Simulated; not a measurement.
## LiTiS$_{2}$ in the program, relaxation

The input file (plane waves):

```yaml
crystal:
  lattice:
    - [3.3918605, 0.0, 5.67207777]
    - [-1.69593025, 2.93743938, 0.0]
    - [3.3918605, 0.0, -5.67207777]
  atoms:
    - { symbol: Ti, position: [0.0, 0.0, 0.0] }
    - { symbol: Ti, position: [0.5, 0.0, 0.5] }
    - { symbol: S, position: [0.29165, 0.6667, 0.04165] }
    - { symbol: S, position: [0.79165, 0.6667, 0.54165] }
    - { symbol: S, position: [0.20835, 0.3333, 0.45835] }
    - { symbol: S, position: [0.70835, 0.3333, 0.95835] }
    - { symbol: Li, position: [0.25, 0.0, 0.75] }
    - { symbol: Li, position: [0.75, 0.0, 0.25] }
kpoints:
  mp_grid: { grid: [6, 6, 6], shift: [0, 0, 0] }
magnetization:
  spin_polarized: true
scf:
  occupations: { method: cold, width: 0.0223 }
  lower_state_search: "off"
hamiltonian:
  pseudopotentials: { kind: paw }
  xc: r2scan
basis:
  ecutwfc: 500
  fft_grid_basis: typed
relax:
  max_steps: 80
output:
  forces: true
  stress: true
  eigenvalues: true
  bader: true
  populations: true
  elf: true
  write_potential: true
  volumetric_format: npy
  dos:
    e_range: [-12, 8]
    de: 0.05
    projected: { site_lists: { Li: [Li], S: [S], Ti: [Ti] } }
checkpoint:
  read: saved_state
```

Run with:

```bash
dft run input.yaml --threads 2 --pin off --max-ram 4096MiB --backend cpu --events-out ev --progress --plain --runs-dir out
```

Origin of the cell: a database entry, scaled a little.

The saved state is a converged single point of the same cell, with its larger moments on Ti1 up, Ti2 up.

Steps:

```json
{"step": "1", "ΔF (meV/atom)": "0.0", "max force component (eV/Å)": "0.088", "SCF iterations": "37", "step was": "accepted"}
{"step": "2", "ΔF (meV/atom)": "-0.1", "max force component (eV/Å)": "0.014", "SCF iterations": "5", "step was": "accepted"}
{"step": "3", "ΔF (meV/atom)": "-0.1", "max force component (eV/Å)": "0.000", "SCF iterations": "4", "step was": "accepted"}
```

Step 1, with forces in eV/Å:

```xyz
8
Lattice="3.392 0.000 5.672 -1.696 2.937 0.000 3.392 0.000 -5.672" Properties=species:S:1:pos:R:3:forces:R:3 pbc="T T T" step=1
Ti    0.000    0.000    0.000    0.000    0.000    0.000
Ti    3.392    0.000    0.000    0.000    0.000    0.000
S     0.000    1.958    1.418   -0.001   -0.003    0.088
S     3.392    1.958    1.418   -0.001   -0.003    0.088
S     1.696    0.979   -1.418    0.001    0.003   -0.088
S     5.088    0.979   -1.418    0.001    0.003   -0.088
Li    3.392    0.000   -2.836    0.000    0.000    0.000
Li    3.392    0.000    2.836    0.000    0.000    0.000
```

Step 3, with forces in eV/Å:

```xyz
8
Lattice="3.392 0.000 5.672 -1.696 2.937 0.000 3.392 0.000 -5.672" Properties=species:S:1:pos:R:3:forces:R:3 pbc="T T T" step=3
Ti    0.000    0.000    0.000    0.000    0.000    0.000
Ti    3.392    0.000    0.000    0.000    0.000    0.000
S     0.000    1.958    1.423    0.000    0.000    0.000
S     3.392    1.958    1.423    0.000    0.000    0.000
S     1.696    0.979   -1.423    0.000    0.000    0.000
S     5.088    0.979   -1.423    0.000    0.000    0.000
Li    3.392    0.000   -2.836    0.000    0.000    0.000
Li    3.392    0.000    2.836    0.000    0.000    0.000
```

- Free energy lowered by: 0.1 meV/atom
- Final pressure: 10.38 GPa
- Relaxation steps listed: 3
- Site moments at the end (small spheres, which read low): Ti1 +0.4, Ti2 +0.4 μB
- Total moment: 1.02 μB

Caveats: the SCF threshold is looser than advised for a stress; the k mesh is coarse if the cell is a metal; the relaxation held the start's symmetry, so the end may be a saddle point.

It ran for 6.4 min on 2 threads of Arm Neoverse V2, on a shared host, peak memory 1.6 GiB, from a saved density.
